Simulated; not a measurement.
Input deck for the program, then the block of the output on the nuclei.

The cell is a computed structure from the Materials Project (it need not be an observed phase), taken as it stands.

```yaml
crystal:
  lattice:
    - [6.231377, 0.0, 0.0]
    - [-0.998296, 6.209167, 0.0]
    - [-1.11165, -1.374009, 6.241456]
  atoms:
    - { symbol: Zr, position: [0.278874, 0.126845, 0.619286] }
    - { symbol: Zr, position: [0.0, 0.0, 0.0] }
    - { symbol: Zr, position: [0.840799, 0.385003, 0.678237] }
    - { symbol: Zr, position: [0.604538, 0.324479, 0.134377] }
    - { symbol: Zr, position: [0.395462, 0.675521, 0.865623] }
    - { symbol: Zr, position: [0.159201, 0.614997, 0.321763] }
    - { symbol: Zr, position: [0.721126, 0.873155, 0.380714] }
    - { symbol: "N", position: [0.931136, 0.075278, 0.682718] }
    - { symbol: "N", position: [0.565575, 0.406091, 0.818272] }
    - { symbol: "N", position: [0.434425, 0.593909, 0.181728] }
    - { symbol: "N", position: [0.068864, 0.924722, 0.317282] }
    - { symbol: O, position: [0.323226, 0.08245, 0.952371] }
    - { symbol: O, position: [0.577655, 0.16904, 0.407061] }
    - { symbol: O, position: [0.94398, 0.328052, 0.108206] }
    - { symbol: O, position: [0.184202, 0.428751, 0.569521] }
    - { symbol: O, position: [0.815798, 0.571249, 0.430479] }
    - { symbol: O, position: [0.05602, 0.671948, 0.891794] }
    - { symbol: O, position: [0.422345, 0.83096, 0.592939] }
    - { symbol: O, position: [0.676774, 0.91755, 0.047629] }
kpoints:
  mp_grid: { grid: [4, 4, 4] }
scf:
  occupations: { method: fermi_dirac, width: 0.02 }
hamiltonian:
  xc: pbe
  pseudopotentials: { kind: paw }
output:
  forces: true
  stress: true
  populations: true
  efg:
    quadrupole_moments_barn: { Zr: -0.176, "N": 0.02044, O: -0.02558 }
    contact_densities: true
  write_density: true
  write_potential: true
  elf: true
  volumetric_format: npy
```

```sh
dft run input.yaml --threads 1 --pin off --max-ram 2560MiB --backend cpu --events-out ev --progress --plain --runs-dir out
```

Of the output, the block on the nuclei alone is shown; the set-up, the SCF iterations, energies, forces and stress are cut. One atom of each set with nearly equal values is shown.

```
--- PAW observables at the nuclei: V_zz in 10²¹ V/m², potentials from the cell's mean, atoms counted from 1 ---
  atom   1  Zr V_zz =    +9.948384   η = 0.3199   by run symmetry: allowed   C_q = -42.3370 MHz
            electrostatic potential = -5925.147556 V   contact ρ = 490524.138540 e/Å³
  atom   2  Zr V_zz =   +12.790425   η = 0.5209   by run symmetry: allowed   C_q = -54.4317 MHz
            electrostatic potential = -5925.496880 V   contact ρ = 490529.851720 e/Å³
  atom   3  Zr V_zz =    +8.725119   η = 0.1810   by run symmetry: allowed   C_q = -37.1312 MHz
            electrostatic potential = -5925.428016 V   contact ρ = 490527.064810 e/Å³
  atom   4  Zr V_zz =    -7.351202   η = 0.6306   by run symmetry: allowed   C_q = +31.2842 MHz
            electrostatic potential = -5925.217140 V   contact ρ = 490526.280564 e/Å³
  atom   8  N  V_zz =    -1.132522   η = 0.7980   by run symmetry: allowed   C_q = -0.5597 MHz
            electrostatic potential = -520.130734 V   contact ρ = 1415.304071 e/Å³
  atom   9  N  V_zz =    +1.190710   η = 0.5866   by run symmetry: allowed   C_q = +0.5885 MHz
            electrostatic potential = -520.139216 V   contact ρ = 1415.246102 e/Å³
  atom  12  O  V_zz =    -2.374957   η = 0.9293   by run symmetry: allowed   C_q = +1.4690 MHz
            electrostatic potential = -627.232579 V   contact ρ = 2157.048307 e/Å³
  atom  13  O  V_zz =    +2.163853   η = 0.3906   by run symmetry: allowed   C_q = -1.3384 MHz
            electrostatic potential = -627.293813 V   contact ρ = 2157.090783 e/Å³
  atom  14  O  V_zz =    +1.541869   η = 0.6240   by run symmetry: allowed   C_q = -0.9537 MHz
            electrostatic potential = -627.274786 V   contact ρ = 2157.026812 e/Å³
  atom  15  O  V_zz =    +1.901276   η = 0.9281   by run symmetry: allowed   C_q = -1.1760 MHz
            electrostatic potential = -627.232683 V   contact ρ = 2156.768097 e/Å³
```

The run took 1.7 min of wall time (1.7 min of CPU time) and 0.89 GiB at its peak, on 1 thread of Arm Neoverse V1 (aarch64; 8 cores open to the job, memory cap 2.5 GiB, no GPU), a shared host with a load of 0.3 a core.

Without spin–orbit coupling (the program notes it for Zr) the gradients can shift by some per cent, and by up to a factor of two, as the program warns.
